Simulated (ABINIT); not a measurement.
A calculation with ABINIT 10.8.3 (patched build) of B2W (native input, structure typed inline):

run.abi

```
pp_dirpath "./"
pseudos "W.GGA_PBE-JTH.xml, B.GGA_PBE-JTH.xml"

acell 3.02 3.02 3.05 Angstrom
rprim
     1.0000000000     0.0000000000     0.0000000000
    -0.5000000000     0.8660254038     0.0000000000
     0.0000000000     0.0000000000     1.0000000000
ntypat 2
znucl 74 5
natom 3
typat 1 2 2
xred
     0.0000000000     0.0000000000     0.0000000000
     0.6666666667     0.3333333333     0.5000000000
     0.3333333333     0.6666666667     0.5000000000

ecut 16.0
pawecutdg 32.0

kptopt 1
ngkpt 10 10 9
nshiftk 1
shiftk 0.0 0.0 0.0

ixc 11

nband 14
occopt 3
tsmear 0.00183747

nstep 100
tolvrs 1.0e-9

iomode 3
prtwf 0
prteig 0
prtebands 0
enunit 1
prtden 1
prtvha 1
prtvclmb 1
prtpot 1
```

Potentials or basis: JTH PAW PBE v2.0.

The run is started by

```bash
$ abinit run.abi > log 2>&1
```

Q: Write the same calculation in another form: ASE script, structure typed inline.

A: As run:

The input run.py:

```python
import json, os
import numpy as np
from ase.units import GPa
from ase.calculators.abinit import Abinit, AbinitProfile
from ase import Atoms

atoms = Atoms(['W', 'B', 'B'],
              cell=[[3.02, 0.0, 0.0], [-1.51, 2.6153967194, 0.0], [0.0, 0.0, 3.05]],
              scaled_positions=[[0.0, 0.0, 0.0], [0.6666666667, 0.3333333333, 0.5], [0.3333333333, 0.6666666667, 0.5]],
              pbc=True)

profile = AbinitProfile(command='abinit', pp_paths=[os.path.abspath('pseudos')])
params = dict(
    pps='pawxml', xc='PBE',
    ecut=435.3822,
    pawecutdg=870.7644,
    kptopt=1,
    ngkpt=[10, 10, 9],
    nshiftk=1,
    shiftk=[0.0, 0.0, 0.0],
    ixc=11,
    nband=14,
    occopt=3,
    tsmear=0.05,
    nstep=100,
    tolvrs=1e-09,
    prtwf=0,
    prtden=0,
)

atoms.calc = Abinit(profile=profile, directory='run', **params)
energy = atoms.get_potential_energy()
forces = atoms.get_forces()
stress = atoms.get_stress()
print(f'energy {energy:.6f} eV')
print('forces (eV/A)')
print(np.round(forces, 5))
print('stress (GPa, Voigt, tension positive)', np.round(stress / GPa, 4))
json.dump(dict(energy=energy, forces=forces.tolist(), stress=stress.tolist(), cell=atoms.cell.tolist(), frac=atoms.get_scaled_positions(wrap=False).tolist()), open('results.json', 'w'))
```

Potentials or basis: JTH PAW PBE v2.0.

Command:

```sh
$ python run.py
```

Both were run:

|  | native input, structure typed inline | ASE script, structure typed inline |
| --- | --- | --- |
| Pressure | 37.7 GPa | 37.7 GPa |
| Band gap on the k mesh | none (metal or under the smearing width) | none (metal or under the smearing width) |

Keys that steer only the numerical path or the files written may differ.

Caveat: the pressure on the cell as given is tens of GPa; the atomic spheres overlap.

Of two timed runs behind this (PBE single point; inputs of 3 atoms), the shorter needed 20 s of wall time and the longer 21 s, on one thread of Arm Neoverse V1. The hosts were shared, so the times are rough.
